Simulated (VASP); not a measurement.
# YB2 (P6/mmm) in VASP: further runs

One crystal, YB2, is run at these levels: PBE; tasks: single point, relaxation of cell and atoms.

Program: VASP 6.6.1. These are calculated values, not measurements. Logs are shortened: lines on timing, memory, paths and dates and some standing lists are left out, and cuts for length are marked.

### Step 1. The cell of the first run

Symmetry: P6/mmm, No. 191, hexagonal system. The conventional cell has a = 3.293 Å, b = 3.293 Å, c = 3.865 Å, α = 90.00°, β = 90.00°, γ = 120.00°. Around Y (site symmetry 6/mmm) lie 12 B at 2.71 Å. B (site symmetry -6m2) is surrounded by 3 B at 1.90 Å.

### Step 2. Single point, PBE (cell and atoms relaxed tightly for response)

INCAR

```
SYSTEM = YB2
PREC = Accurate
ENCUT = 520
EDIFF = 1E-7
ISMEAR = -1
SIGMA = 0.15
LREAL = .False.
LASPH = .True.
NELM = 100
ALGO = Normal
ISIF = 2
LWAVE = .False.
LCHARG = .False.
GGA = PE
NBANDS = 16
```

KPOINTS

```
regular mesh
0
Gamma
  15 15 12
  0 0 0
```

POSCAR

```
YB2
1.0
    3.2925270304      0.0000000000      0.0000000000
   -1.6462635152      2.8514120510      0.0000000000
    0.0000000000      0.0000000000      3.8653944236
Y B
1 2
Direct
    0.0000000000      0.0000000000      0.0000000000
    0.3333333333      0.6666666667      0.5000000000
    0.6666666667      0.3333333333      0.5000000000
```

Potentials or basis: VASP PAW PBE potentials, release 64 (Y_sv, B).

Started as:

```sh
cat potpaw_PBE.64/Y_sv/POTCAR potpaw_PBE.64/B/POTCAR > POTCAR
mpirun -np 1 vasp_std > vasp.out
```

OUTCAR:

```text
SYSTEM = YB2
   PREC = Accurate
   ENCUT = 520
   EDIFF = 1E-7
   ISMEAR = -1
   LREAL = .False.
   LASPH = .True.
   NELM = 100
   ISIF = 2
   GGA = PE

 ion  position               nearest neighbor table
   1  0.000  0.000  0.000-   2 2.71   3 2.71   2 2.71   3 2.71   3 2.71   3 2.71   2 2.71   2 2.71
                             3 2.71   3 2.71   2 2.71   2 2.71
   2  0.333  0.667  0.500-   3 1.90   3 1.90   3 1.90   1 2.71   1 2.71   1 2.71   1 2.71   1 2.71
                             1 2.71
   3  0.667  0.333  0.500-   2 1.90   2 1.90   2 1.90   1 2.71   1 2.71   1 2.71   1 2.71   1 2.71
                             1 2.71

  LATTYP: Found a hexagonal cell.
 ALAT       =     3.2925270304
 C/A-ratio  =     1.1739901868

  Lattice vectors:

 A1 = (   3.2925270304,   0.0000000000,   0.0000000000)
 A2 = (  -1.6462635152,   2.8514120510,   0.0000000000)
 A3 = (   0.0000000000,   0.0000000000,   3.8653944236)

Analysis of symmetry for initial positions (statically):
=====================================================================
 Subroutine PRICEL returns:
 Original cell was already a primitive cell.

 Routine SETGRP: Setting up the symmetry group for a
 hexagonal supercell.

 Subroutine GETGRP returns: Found 24 space group operations
 (whereof 24 operations were pure point group operations)
 out of a pool of 24 trial point group operations.

The static configuration has the point symmetry D_6h.

Analysis of symmetry for dynamics (positions and initial velocities):
=====================================================================
 Subroutine PRICEL returns:
 Original cell was already a primitive cell.

 Routine SETGRP: Setting up the symmetry group for a
 hexagonal supercell.

 Subroutine GETGRP returns: Found 24 space group operations
 (whereof 24 operations were pure point group operations)
 out of a pool of 24 trial point group operations.

The dynamic configuration has the point symmetry D_6h.

 Subroutine INISYM returns: Found 24 space group operations
 (whereof 24 operations are pure point group operations),
 and found     1 'primitive' translations

----------------------------------------------------------------------------------------

                                     Primitive cell

  volume of cell :      36.2897

  direct lattice vectors                    reciprocal lattice vectors
     3.292527030  0.000000000  0.000000000     0.303718084  0.175351717  0.000000000
    -1.646263515  2.851412051  0.000000000     0.000000000  0.350703435  0.000000000
[... 89 lines left out ...]
   EDIFFG = 0.1E-05   stopping-criterion for IOM
   NSW    =      0    number of steps for IOM
   IBRION =     -1    ionic relax: 0-MD 1-quasi-New 2-CG
   NFREE  =      0    steps in history (QN), initial steepest desc. (CG)
   ISIF   =      2    stress and relaxation
   ISYM   =      2    0-nonsym 1-usesym 2-fastsym
   POTIM  = 0.5000    time-step for ionic-motion
   TEBEG  =    0.0;   TEEND  =   0.0 temperature during run
   PSTRESS=    0.0 pullay stress
   NELECT =      17.0000    total number of electrons
   NUPDOWN=      -1.0000    fix difference up-down
   EMIN   =  10.00;   EMAX   =-10.00  energy-range for DOS
   EFERMI =   0.00;   METHOD = LEGACY
   ISMEAR =    -1;   SIGMA  =   0.15  broadening in eV -4-tet -1-fermi 0-gaus
   EFERMI_NEDOS =   21; number of points for ismear=-14 and -15
   IALGO  =     38    algorithm
   IMIX   =      4    mixing-type and parameters
     AMIX     =   0.40;   BMIX     =  1.00
     AMIX_MAG =   1.60;   BMIX_MAG =  1.00
  volume/ion in A,a.u.               =      12.10        81.63
  Fermi-wavevector in a.u.,A,eV,Ry     =   1.271443  2.402678 21.994719  1.616566
  Thomas-Fermi vector in A             =   2.404375
   LORBIT       =      0    0 simple, 1 ext, 2 COOP (PROOUT), +10 PAW based schemes
   GGA     = PE    functional components
   LHFCALC =     F    Hartree Fock is set to
   AEXX    =    0.0000 exact exchange contribution
   IVDW    =     0    specifies the selected vdW correction
   LEPSILON=     F    determine dielectric tensor
   LRPA    =     F    only Hartree local field effects (RPA)
 non-spin polarized calculation
  energy-cutoff  :      520.00
  volume of cell :       36.29
 maximum number of plane-waves:       996
   NGX = 13   NGY = 13   NGZ = 15

 number of electron      17.0000000 magnetization

 Free energy of the ion-electron system (eV)
  ---------------------------------------------------
  ext. energy  EPLUGINS =         0.00000000
  ---------------------------------------------------
  free energy    TOTEN  =       -21.61616138 eV

  energy without entropy =      -21.54038039  energy(sigma->0) =      -21.57827088

 E-fermi :   5.0352     XC(G=0): -11.5002

 val. band max:        5.0221115173   @ k =   0.4000   0.0667   0.0000
 cond. band min:       5.0355898856   @ k =   0.0000   0.0000   0.3333
 fundamental gap:      0.0134783683
 Fermi energy:         5.0352165326

 k-point     1 :       0.0000    0.0000    0.0000
  band No.  band energies     occupation
      1     -36.1054      2.00000
      2     -16.2305      2.00000
      3     -15.7073      2.00000
      4     -15.7073      2.00000
      5      -5.6705      2.00000
      6       3.7693      1.99957
[... 433 lines left out ...]
      3     -16.1965      2.00000
      4     -15.9989      2.00000
      5      -1.5927      2.00000
      6      -1.3765      2.00000
[... 8 lines left out ...]
     15      15.5026      0.00000
     16      15.8891      0.00000

 [... further k-points ...]

------------------------ aborting loop because EDIFF is reached ----------------------------------------

  FORCE on cell =-STRESS in cart. coord.  units (eV):
  Direction    XX          YY          ZZ          XY          YZ          ZX
  --------------------------------------------------------------------------------------
  -------------------------------------------------------------------------------------
  Total       -0.0321659     -0.0321659     -0.0458566      0.0000000      0.0000000     -0.0000000
  in kB       -1.4201154     -1.4201154     -2.0245556      0.0000000      0.0000000     -0.0000000
  external PRESSURE =      -1.6215954 kB  Pullay stress =       0.0000000 kB

 VOLUME and BASIS-vectors are now :
 -----------------------------------------------------------------------------
  energy-cutoff  :      520.00
  volume of cell :       36.29
      direct lattice vectors                 reciprocal lattice vectors
     3.292527030  0.000000000  0.000000000     0.303718084  0.175351717  0.000000000
    -1.646263515  2.851412051  0.000000000     0.000000000  0.350703435  0.000000000
     0.000000000  0.000000000  3.865394424     0.000000000  0.000000000  0.258705811

 POSITION                                       TOTAL-FORCE (eV/Angst)
 -----------------------------------------------------------------------------------
      0.00000      0.00000      0.00000         0.000000      0.000000     -0.000000
     -0.00000      1.90094      1.93270        -0.000000      0.000000     -0.000000
      1.64626      0.95047      1.93270         0.000000      0.000000      0.000000
 -----------------------------------------------------------------------------------
    total drift:                               -0.000000      0.000000     -0.000000

  FREE ENERGIE OF THE ION-ELECTRON SYSTEM (eV)
  ---------------------------------------------------
  free  energy   TOTEN  =       -21.6161613778 eV

  energy  without entropy=      -21.5403803895  energy(sigma->0) =      -21.57827088
```

stdout:

```text
POSCAR found type information on POSCAR Y B
 POSCAR found :  2 types and       3 ions
 scaLAPACK will be used
 LDA part: xc-table for (Slater+PW92), standard interpolation
 POSCAR, INCAR and KPOINTS ok, starting setup
 FFT: planning ... GRIDC
 FFT: planning ... GRID_SOFT
 FFT: planning ... GRID
 WAVECAR not read
 entering main loop
```

Run time: 36 s. Hardware: 1 thread of Intel Xeon 6975P-C (Granite Rapids), shared host; peak memory 0.24 GiB.

Results:

```yaml
Free_energy: -21.6162 eV
Pressure: -0.2 GPa
Band_gap_on_the_k_mesh: none (metal or under the smearing width)
```

### Step 3. Relaxation of cell and atoms, PBE (cell and atoms relaxed tightly for response)

INCAR

```
PREC = Accurate
ENCUT = 600
EDIFF = 1E-6
ISMEAR = -1
SIGMA = 0.15
LREAL = F
LASPH = T
NELM = 100
ALGO = Fast
ISIF = 3
LWAVE = F
LCHARG = F
GGA = PE
IBRION = 2
NSW = 80
EDIFFG = -0.001
```

KPOINTS

```
regular mesh
0
Gamma
  15 15 12
```

POSCAR

```
YB2
1.0
    3.2946643301      0.0000000000      0.0000000000
   -1.6473321650      2.8532630068      0.0000000000
    0.0000000000      0.0000000000      3.8601744867
Y B
1 2
Direct
    0.0000000000      0.0000000000      0.0000000000
    0.3333333333      0.6666666667      0.5000000000
    0.6666666667      0.3333333333      0.5000000000
```

Potentials or basis: VASP PAW PBE potentials, release 64 (Y_sv, B).

Started as:

```sh
cat potpaw_PBE.64/Y_sv/POTCAR potpaw_PBE.64/B/POTCAR > POTCAR
mpirun -np 1 vasp_std > vasp.out
```

OUTCAR:

```text
PREC = Accurate
   ENCUT = 600
   EDIFF = 1E-6
   ISMEAR = -1
   LREAL = F
   LASPH = T
   NELM = 100
   ISIF = 3
   GGA = PE
   IBRION = 2
   NSW = 80
   EDIFFG = -0.001

 ion  position               nearest neighbor table
   1  0.000  0.000  0.000-   2 2.71   3 2.71   2 2.71   3 2.71   2 2.71   2 2.71   3 2.71   3 2.71
                             3 2.71   3 2.71   2 2.71   2 2.71
   2  0.333  0.667  0.500-   3 1.90   3 1.90   3 1.90   1 2.71   1 2.71   1 2.71   1 2.71   1 2.71
                             1 2.71
   3  0.667  0.333  0.500-   2 1.90   2 1.90   2 1.90   1 2.71   1 2.71   1 2.71   1 2.71   1 2.71
                             1 2.71

  LATTYP: Found a hexagonal cell.
 ALAT       =     3.2946643301
 C/A-ratio  =     1.1716442405

  Lattice vectors:

 A1 = (   3.2946643301,   0.0000000000,   0.0000000000)
 A2 = (  -1.6473321650,   2.8532630068,   0.0000000000)
 A3 = (   0.0000000000,   0.0000000000,   3.8601744867)

Analysis of symmetry for initial positions (statically):
=====================================================================
 Subroutine PRICEL returns:
 Original cell was already a primitive cell.

 Routine SETGRP: Setting up the symmetry group for a
 hexagonal supercell.

 Subroutine GETGRP returns: Found 24 space group operations
 (whereof 24 operations were pure point group operations)
 out of a pool of 24 trial point group operations.

[... 357 lines left out ...]
  ---------------------------------------------------
  ext. energy  EPLUGINS =         0.00000000
  ---------------------------------------------------
  free energy    TOTEN  =       -21.61786581 eV

  energy without entropy =      -21.54210966  energy(sigma->0) =      -21.57998773

 E-fermi :   5.0409     XC(G=0): -11.5048

 val. band max:        5.0402029812   @ k =   0.0000   0.0000   0.3333
 cond. band min:       5.0508385054   @ k =   0.2667   0.0667   0.3333
 fundamental gap:      0.0106355242
 Fermi energy:         5.0409175683

 k-point     1 :       0.0000    0.0000    0.0000
  band No.  band energies     occupation
      1     -36.0949      2.00000
      2     -16.2207      2.00000
      3     -15.6960      2.00000
      4     -15.6960      2.00000
      5      -5.6678      2.00000
      6       3.7783      1.99956
      7       4.3716      1.97719
      8       4.3716      1.97719
      9       4.3960      1.97321
     10      10.3536      0.00000
     11      10.3960      0.00000
     12      10.3960      0.00000
[... 331 lines left out ...]
 k-point    24 :       0.4000    0.2000    0.0000
  band No.  band energies     occupation
      1     -35.9501      2.00000
      2     -16.6499      2.00000
      3     -16.1866      2.00000
      4     -15.9883      2.00000
      5      -1.5865      2.00000
      6      -1.3727      2.00000
      7       1.3710      2.00000
      8       3.3295      1.99998
      9       5.5841      0.05211
     10       6.5903      0.00007
     11       9.4587      0.00000
     12      11.2522      0.00000

 [... further k-points ...]

------------------------ aborting loop because EDIFF is reached ----------------------------------------

  FORCE on cell =-STRESS in cart. coord.  units (eV):
  Direction    XX          YY          ZZ          XY          YZ          ZX
  --------------------------------------------------------------------------------------
  -------------------------------------------------------------------------------------
  Total        0.0007058      0.0007058      0.0023591      0.0000000      0.0000000      0.0000000
  in kB        0.0311924      0.0311924      0.1042632      0.0000000      0.0000000      0.0000000
  external PRESSURE =       0.0555493 kB  Pullay stress =       0.0000000 kB
[... 18 lines left out ...]
  FREE ENERGIE OF THE ION-ELECTRON SYSTEM (eV)
  ---------------------------------------------------
  free  energy   TOTEN  =       -21.6178658074 eV

  energy  without entropy=      -21.5421096569  energy(sigma->0) =      -21.57998773

 reached required accuracy - stopping structural energy minimisation
```

It took 4.6 min on 1 thread of Intel Xeon 6975P-C (Granite Rapids), shared host; peak memory 0.29 GiB.

Results:

```
Free energy                            : -21.6179 eV
Relaxed volume                         : 12.08 Å³/atom
Relaxed cell                           : a = 3.292 Å, b = 3.292 Å, c = 3.863 Å, α = 90.00°, β = 90.00°, γ = 120.00°
Space group after relaxing (to 0.05 Å) : P6/mmm (No. 191)
Energy gained by relaxing              : 0.0 meV/atom
Ionic steps                            : 26
Pressure after relaxing                : 0.0 GPa
Band gap on the k mesh                 : none (metal or under the smearing width)
```

Final structure:
```
Y B
1.0
     3.29166    0.00000    0.00000
    -1.64583    2.85066    0.00000
     0.00000    0.00000    3.86337
Y B
1 2
Cartesian
  0.0000 0.0000 0.0000
  0.0000 1.9004 1.9317
  1.6458 0.9502 1.9317
```

Levels at points of the mesh, in eV from the Fermi level:
| k point | band 7 | band 8 | band 9 | band 10 | band 11 | band 12 |
| --- | --- | --- | --- | --- | --- | --- |
| (0.00, 0.00, 0.00) | -0.67 | -0.67 | -0.64 | 5.31 | 5.36 | 5.36 |
| (0.00, 0.00, 0.50) | 0.35 | 0.35 | 2.75 | 2.75 | 2.95 | 2.95 |
